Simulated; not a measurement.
This script for an all-electron equation of state of Al, space group Im-3m with the program's Python interface holds a mistake.

`eos_lapw.py`:
```python
import dft as az
from ase.eos import EquationOfState
from ase.units import GPa
import numpy as np

vectors0 = np.array([
    [-1.59122, 1.59122, 1.59122],
    [1.59122, -1.59122, 1.59122],
    [1.59122, 1.59122, -1.59122],
])
sites = [
    ("Al", (0.0, 0.0, 0.0)),
]


def crystal_on(cell):
    crystal = az.Crystal(lattice=az.Lattice(cell))
    for symbol, position in sites:
        crystal = crystal.atom(symbol, position)
    return crystal

volumes, energies = [], []
for scale in np.linspace(0.92, 1.08, 5):
    cell = vectors0 * scale ** (1 / 3)
    job = crystal_on(cell).calculation()
    job = job.functional(az.Functional.PBESOL)
    job = job.occupations("fermi_dirac")
    job = job.scf(tolerance=1e-10)
    job = job.kpoints(13, 13, 13)
    job = job.pseudopotentials("all_electron", lapw=True)
    rep = job.run().report
    volumes.append(abs(np.linalg.det(cell)) / len(sites))
    energies.append(rep["free_energy_ev"] / len(sites))
    print(f"{scale:.3f} {volumes[-1]:9.4f} A^3/atom {energies[-1]:16.5f} eV/atom  (estimated basis error {1000 * rep['lapw_basis_errors']['total_ev_per_atom']:.2f} meV/atom)")
v0, e0, bulk = EquationOfState(volumes, energies, eos="birchmurnaghan").fit()
print(f"V0 = {v0:.4f} A^3/atom, B0 = {bulk / GPa:.1f} GPa")
```

```console
$ python eos_lapw.py
Traceback (most recent call last):
  File "eos_lapw.py", line 25, in <module>
    job = crystal_on(cell).calculation()
          ~~~~~~~~~~^^^^^^
  File "eos_lapw.py", line 17, in crystal_on
    crystal = az.Crystal(lattice=az.Lattice(cell))
                                 ~~~~~~~~~~^^^^^^
TypeError: Lattice.__init__() takes 1 positional argument but 2 were given
```

Find the fault and give the corrected script.

The fault: a lattice is made by Lattice.of, not by the class itself. The change:

```diff
--- before
+++ after
@@ -16,3 +16,3 @@
 def crystal_on(cell):
-    crystal = az.Crystal(lattice=az.Lattice(cell))
+    crystal = az.Crystal(lattice=az.Lattice.of(cell))
     for symbol, position in sites:
```

With that change:

`python eos_lapw.py` gives:
```text
0.920   14.8265 A^3/atom      -6594.43887 eV/atom  (estimated basis error 0.08 meV/atom)
0.960   15.4711 A^3/atom      -6594.47079 eV/atom  (estimated basis error 0.08 meV/atom)
1.000   16.1158 A^3/atom      -6594.48599 eV/atom  (estimated basis error 0.08 meV/atom)
1.040   16.7604 A^3/atom      -6594.48771 eV/atom  (estimated basis error 0.08 meV/atom)
1.080   17.4050 A^3/atom      -6594.47859 eV/atom  (estimated basis error 0.08 meV/atom)
V0 = 16.5263 A^3/atom, B0 = 74.5 GPa
```

All-electron totals depend on functional, relativistic treatment and basis; only differences at equal settings carry meaning. For a metal this k-point mesh is coarse: on a finer one energies can move by several to tens of meV an atom and pressures by half a GPa or more, differences at one mesh by less. This isn't the structure that Al takes at ambient conditions. It ran for 13 s on 1 thread of Intel(R) Xeon(R) Processor @ 2.30GHz, on a shared host, peak memory 0.37 GiB.
